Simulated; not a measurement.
The system is IrO2.

```
Ir O
1.0
     4.90337    0.00000    0.00000
     0.00000    4.90337    0.00000
     0.00000    0.00000    4.90337
Ir O
4 8
Direct
  0.00000 0.00000 0.00000
  0.00000 0.50000 0.50000
  0.50000 0.00000 0.50000
  0.50000 0.50000 0.00000
  0.34987 0.34987 0.34987
  0.65013 0.84987 0.15013
  0.15013 0.65013 0.84987
  0.84987 0.15013 0.65013
  0.65013 0.65013 0.65013
  0.34987 0.15013 0.84987
  0.84987 0.34987 0.15013
  0.15013 0.84987 0.34987
```

Measurements of this composition are mostly on another form, of space group No. 136.

Base run:

| Property | Result |
| --- | --- |
| Program | unnamed code |
| Functional | PBEsol |
| Potentials or basis | built-in PAW |
| Cutoff | 420 eV (not typed: the program's choice for these potentials) |
| k mesh | 6 × 6 × 6 |
| Occupations | fermi-dirac, width 0.05 eV |
| Spin | no spin polarisation |

Its results: band gap on the k mesh none (metal or under the smearing width); pressure -8.0 GPa; largest force 0.083 eV/Å.

Task: The run is repeated on the same cell with these changes: functional from PBEsol to RPBE. What comes out?

Result: Band gap on the k mesh none (metal or under the smearing width); pressure 8.6 GPa; largest force 0.022 eV/Å.

RPBE binds less tightly than PBEsol, so the same cell stands under more pressure.

Caveats: spin-orbit coupling is left out, which moves the levels of the heavy elements; the PAW data sets come from PBE, with cores solved anew for the run's functional, which leaves a small shift of forces and pressure.

Wall-clock times with 12 atoms in the input: RPBE band structure, 4.8 s on 4 threads of Intel Xeon 6975P-C (Granite Rapids); PBEsol band structure, 9.2 s on 4 threads of Arm Neoverse V2. Launch command: `dft run input.yaml --threads 4 --pin off --max-ram 11264MiB --backend cpu --events-out ev --progress --plain --runs-dir out`. Each time covers all that its run computed. The hosts were shared, and the program was a development build.
